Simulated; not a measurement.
## Is this MgZn2O3 structure a true minimum?

It was relaxed at this level from a Materials Project cell.

Theory: DFT PBE, scalar-relativistic, plane waves, PAW. Cutoff 420 eV; k points 12×12×4 on the computed 6-atom cell (Γ-centred); Gaussian smearing, width 0.02 eV; no spin polarisation.

The cell below (6 atoms, space group P-3m1 (No. 164)) is relaxed within its symmetry.

```
CELL_PARAMETERS angstrom
3.04791 0.00000 0.00000
-1.52395 2.63957 0.00000
0.00000 0.00000 7.43802
ATOMIC_POSITIONS crystal
Mg 0.00000 0.00000 0.00000
Zn 0.33333 0.66667 0.66864
Zn 0.66667 0.33333 0.33136
O 0.33333 0.66667 0.16055
O 0.66667 0.33333 0.83945
O 0.00000 0.00000 0.50000
```

For the test a repeat of it with 12 atoms (edges 3.05, 5.28, 7.44 Å) was strained at random (σ = 1.5 % a component), the atoms were moved at random (σ = 0.05 Å), and all was relaxed again on a coarse 4×4×2 mesh (in the run’s order of axes) with 0.10 eV smearing, with no symmetry imposed.

Task: Does it come back?

Result: It returns, within 1 meV/atom of the unmoved cell on that mesh and with the same symmetry when read at 0.1 Å (C2/m at 0.01 Å, so small strains and shifts remain). So it is stable against the distortions that fit this cell and that this random move excites. Modes that don't fit the cell aren't tested.

Wall time of the runs, where recorded: PBE single point (12 atoms), 6.8 s; PBE cell relaxation (2 runs, 6 to 12 atoms), 53 s to 1.9 min each. They ran on one thread of AMD EPYC 7R43 (Zen 3). Each time covers all that its run computed. The hosts were shared, so the times are rough. The program was a development build.
